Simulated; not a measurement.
Fe: no result

The cell (1 atom) is Fe as a measured crystal structure (space group Im-3m). The computed pressure is over 10 GPa in size, so the cell is far from the computed equilibrium volume. Source: COD entry 1100108; it may be a high-temperature, high-pressure or metastable form.

Method: DFT, r2SCAN, PAW, plane waves, scalar-relativistic in a development build ahead of 0.2.0.

```yaml
crystal:
  lattice:
    - [-1.43401, 1.43401, 1.43401]
    - [1.43401, -1.43401, 1.43401]
    - [1.43401, 1.43401, -1.43401]
  atoms:
    - { symbol: Fe, position: [0.0, 0.0, 0.0] }
hamiltonian:
  xc: r2scan
  pseudopotentials: { kind: paw }
basis:
  ecutwfc: 500
kpoints:
  mp_grid: { grid: [12, 12, 12] }
scf:
  occupations: { method: fermi_dirac, width: 0.1 }
  lower_state_search: "off"
  algorithm: density_mixing
  max_iter: 50
  mixing: { algorithm: anderson, ndim: 1, beta: 0.7, preconditioner: none }
output:
  forces: true
  stress: true
```

The starting density is a sum of atomic densities corrected by a trained network, so it is already close to self-consistency.

Spin is off, though the compound may be magnetic.

The run was started with:
```sh
dft run input.yaml --threads 2 --pin off --max-ram 5120MiB --backend cpu --events-out ev --progress --plain --runs-dir out
```

Time: 6.1 s on 2 threads of Arm Neoverse V2, with other jobs on the host, peak memory 0.26 GiB.

```
SCF iter   1: F=-4484.692187 eV  HF=-4484.660709 eV  |F-HF|=3.15e-2  |Δ(HF+E_count)|=         —  Δρ=9.51e-3  dr2=3.13e-3  dr2_τ=2.48e-2  ethr=1.77e-3  ⟨swp⟩=4.7  Hψ=4687  notcnv=0
SCF iter   2: F=-4484.679726 eV  HF=-4484.705514 eV  |F-HF|=2.58e-2  |Δ(HF+E_count)|=   4.48e-2  Δρ=2.03e-2  dr2=2.94e-2  dr2_τ=1.88e-4  ethr=1.96e-5  ⟨swp⟩=2.0  Hψ=2595  notcnv=0
SCF iter   3: F=-4484.635701 eV  HF=-4484.720410 eV  |F-HF|=8.47e-2  |Δ(HF+E_count)|=   1.49e-2  Δρ=3.41e-2  dr2=8.66e-2  dr2_τ=6.87e-4  ethr=1.96e-5  ⟨swp⟩=3.1  Hψ=2267  notcnv=0
SCF iter   4: F=-4484.491458 eV  HF=-4484.768526 eV  |F-HF|=2.77e-1  |Δ(HF+E_count)|=   4.81e-2  Δρ=6.17e-2  dr2=2.84e-1  dr2_τ=2.16e-3  ethr=1.96e-5  ⟨swp⟩=3.5  Hψ=2994  notcnv=0
SCF iter   5: F=-4484.056474 eV  HF=-4484.922941 eV  |F-HF|=8.66e-1  |Δ(HF+E_count)|=   1.54e-1  Δρ=1.09e-1  dr2=8.88e-1  dr2_τ=7.13e-3  ethr=1.96e-5  ⟨swp⟩=3.4  Hψ=3177  notcnv=0
SCF iter   6: F=-4482.546048 eV  HF=-4485.399585 eV  |F-HF|=2.85e0  |Δ(HF+E_count)|=   4.77e-1  Δρ=1.98e-1  dr2=2.91e0  dr2_τ=2.15e-2  ethr=1.96e-5  ⟨swp⟩=3.5  Hψ=3443  notcnv=0
SCF iter   7: F=-4478.661898 eV  HF=-4486.960829 eV  |F-HF|=8.30e0  |Δ(HF+E_count)|=    1.56e0  Δρ=3.38e-1  dr2=8.50e0  dr2_τ=7.31e-2  ethr=1.96e-5  ⟨swp⟩=4.1  Hψ=3756  notcnv=0
SCF iter   8: F=-4465.425056 eV  HF=-4491.088831 eV  |F-HF|=2.57e1  |Δ(HF+E_count)|=    4.13e0  Δρ=5.91e-1  dr2=2.57e1  dr2_τ=1.76e-1  ethr=1.96e-5  ⟨swp⟩=4.1  Hψ=4060  notcnv=0
SCF iter   9: F=-4440.789347 eV  HF=-4503.667507 eV  |F-HF|=6.29e1  |Δ(HF+E_count)|=    1.26e1  Δρ=9.35e-1  dr2=6.47e1  dr2_τ=6.46e-1  ethr=1.96e-5  ⟨swp⟩=5.4  Hψ=4851  notcnv=0
SCF iter  10: F=-4399.625454 eV  HF=-4525.381559 eV  |F-HF|=1.26e2  |Δ(HF+E_count)|=    2.17e1  Δρ=1.29e0  dr2=1.19e2  dr2_τ=9.26e-1  ethr=1.96e-5  ⟨swp⟩=5.6  Hψ=4987  notcnv=0
[... 30 iterations left out ...]
SCF iter  41: F=-4313.779644 eV  HF=-4586.033021 eV  |F-HF|=2.72e2  |Δ(HF+E_count)|=    1.55e1  Δρ=1.92e0  dr2=2.58e2  dr2_τ=4.97e0  ethr=1.96e-5  ⟨swp⟩=7.8  Hψ=5929  notcnv=1
SCF iter  42: F=-4327.540014 eV  HF=-4601.508295 eV  |F-HF|=2.74e2  |Δ(HF+E_count)|=    1.55e1  Δρ=1.92e0  dr2=2.58e2  dr2_τ=2.65e0  ethr=1.96e-5  ⟨swp⟩=6.3  Hψ=5382  notcnv=1
SCF iter  43: F=-4313.777852 eV  HF=-4586.034509 eV  |F-HF|=2.72e2  |Δ(HF+E_count)|=    1.55e1  Δρ=1.92e0  dr2=2.58e2  dr2_τ=4.97e0  ethr=1.96e-5  ⟨swp⟩=7.8  Hψ=5898  notcnv=0  defer=1
SCF iter  44: F=-4327.538297 eV  HF=-4601.509246 eV  |F-HF|=2.74e2  |Δ(HF+E_count)|=    1.55e1  Δρ=1.92e0  dr2=2.58e2  dr2_τ=2.65e0  ethr=1.96e-5  ⟨swp⟩=6.2  Hψ=5368  notcnv=0
SCF iter  45: F=-4313.779683 eV  HF=-4586.035630 eV  |F-HF|=2.72e2  |Δ(HF+E_count)|=    1.55e1  Δρ=1.92e0  dr2=2.58e2  dr2_τ=4.97e0  ethr=1.96e-5  ⟨swp⟩=7.7  Hψ=5863  notcnv=1
SCF iter  46: F=-4327.538850 eV  HF=-4601.507712 eV  |F-HF|=2.74e2  |Δ(HF+E_count)|=    1.55e1  Δρ=1.92e0  dr2=2.58e2  dr2_τ=2.65e0  ethr=1.96e-5  ⟨swp⟩=6.2  Hψ=5359  notcnv=1
SCF iter  47: F=-4313.777152 eV  HF=-4586.035841 eV  |F-HF|=2.72e2  |Δ(HF+E_count)|=    1.55e1  Δρ=1.92e0  dr2=2.58e2  dr2_τ=4.97e0  ethr=1.96e-5  ⟨swp⟩=7.7  Hψ=5838  notcnv=1  defer=1
SCF iter  48: F=-4327.536530 eV  HF=-4601.509525 eV  |F-HF|=2.74e2  |Δ(HF+E_count)|=    1.55e1  Δρ=1.92e0  dr2=2.58e2  dr2_τ=2.65e0  ethr=1.96e-5  ⟨swp⟩=1.3  Hψ=6271  notcnv=0
SCF iter  49: F=-4313.784168 eV  HF=-4586.037062 eV  |F-HF|=2.72e2  |Δ(HF+E_count)|=    1.55e1  Δρ=1.92e0  dr2=2.58e2  dr2_τ=4.97e0  ethr=1.96e-5  ⟨swp⟩=2.2  Hψ=6967  notcnv=0
SCF iter  50: F=-4327.538515 eV  HF=-4601.504206 eV  |F-HF|=2.74e2  |Δ(HF+E_count)|=    1.55e1  Δρ=1.92e0  dr2=2.58e2  dr2_τ=2.65e0  ethr=1.96e-5  ⟨swp⟩=5.0  Hψ=11392  notcnv=0
did not converge after 50 iterations: dr2 = 2.58e2 (threshold 1.00e-7), under the density mixer `anderson` [...]
```

**Question.** Diagnose the failure and say what to change.

**Answer.** The run falls into a cycle of 2 steps and the residual stays around 3e+02 eV: the energy estimate swings by 15 eV, as each step overshoots and the next one undoes it. The setting at fault is “linear mixing, β 0.7, no preconditioner”: with the default settings (MSR1 mixing, preconditioner none) the same cell converges in 7 iterations, with no gap on the k-mesh. Simple mixing is stable only while β stays under 2 divided by the largest eigenvalue of the (preconditioned) dielectric matrix; here it overshoots. Changes that cure it: β lowered to 0.175 (37 iterations); mixing history raised to 8 (7 iterations); a switch to direct minimisation allowed after 20 iterations, with a limit of 50 (27 iterations).
